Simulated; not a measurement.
# AgO across functionals

```yaml
crystal:
  lattice:
    - [0.00000, 2.40800, 2.40800]
    - [2.40800, 0.00000, 2.40800]
    - [2.40800, 2.40800, 0.00000]
  atoms:
    - { symbol: Ag, position: [0.00000, 0.00000, 0.00000] }
    - { symbol: O, position: [0.75000, 0.75000, 0.75000] }
```

Atom numbers follow the list: Ag1, O2.

The conventional cell has a = 4.816 Å, b = 4.816 Å, c = 4.816 Å, α = 90.00°, β = 90.00°, γ = 90.00°. Around Ag (atom 1) lie 4 O at 2.09 Å. O (atom 2) is surrounded by 4 Ag at 2.09 Å.

The geometry is COD entry 7109246, unchecked; take it as a test cell.

One fixed cell is solved with several functionals by PAW (frozen-core files), scalar-relativistically. A positive pressure means that the functional wants a larger cell.

The PAW files were made with PBE; their cores are remade for each functional.

The runs use a Γ-centred 10×10×10 k mesh, Fermi–Dirac smearing of 0.02 eV, cutoff 420 eV, no spin polarisation.

Cutoffs: PBE 420 eV, LDA 420 eV, PBEsol 420 eV, r²SCAN 500 eV.

(1) Order the settings by the pressure that they give at this fixed cell, lowest first.
A. r²SCAN
B. LDA
C. PBE
D. PBEsol

Results:

(1) B (5.75 GPa), D (10.97 GPa), A (14.13 GPa), C (17.94 GPa).

Time and hardware: 4 timed runs behind this (inputs of 2 atoms) took 2.5 to 20 s of wall time each, on one thread (processor not recorded). The program was a development build.
